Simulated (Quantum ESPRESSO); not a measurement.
# AlRh under changes of volume

One of the cells (13.196 Å³/atom); the others are scaled copies at fixed shape and fractional positions:

```xyz
2
Lattice="2.9773 0.0000 0.0000 0.0000 2.9773 0.0000 0.0000 0.0000 2.9773" Properties=species:S:1:pos:R:3 pbc="T T T"
Rh    1.4887    1.4887    1.4887
Al    0.0000    0.0000    0.0000
```

The cell comes from a database or a generator and needn't be the stable form of this composition.

| Quantity | Value |
| --- | --- |
| Program | Quantum ESPRESSO 7.5 |
| Functional | LDA |
| Potentials or basis | GBRV 1.5 LDA |
| Cutoff | 612 eV |
| Density cutoff | 4898 eV |
| k mesh | 9 × 9 × 9 |
| Occupations | fermi-dirac, width 0.05 eV |
| Spin | no spin polarisation |

```tsv
volume (Å³/atom)	energy over the lowest point (meV/atom)	pressure (GPa)
12.404	10.57	8.4
12.668	1.15	3.1
12.932	0.00	-1.7
13.196	6.20	-5.9
13.460	?	?
13.724	37.62	-13.0
13.988	61.55	-16.0
```

Q: What does the run at 13.460 Å³/atom give?

A: Energy over the lowest point 18.98 meV/atom; pressure -9.6 GPa.

Worked out: A Birch-Murnaghan fit of order 3 (a polynomial in V^(-2/3)) to the other rows has its minimum at 12.84 Å³/atom with B0 = V·E''(V) = 226 GPa and B' = 4.5. It gives 18.97 meV/atom at 13.460 Å³/atom, against the run's 18.98, and -dE/dV = -9.6 GPa, against -9.6.

Energies are extrapolated to zero smearing.

Cost: 7 timed runs behind this (LDA single point; inputs of 2 atoms) took 5.4 to 6.1 s of wall time each (median 5.6 s), on 2 MPI ranks of Intel Xeon Platinum 8488C (Sapphire Rapids). Launch command: `OMP_NUM_THREADS=1 mpirun -n 2 pw.x -nk 2 -in pw.in > pw.out`. The hosts were shared, so the times are rough.
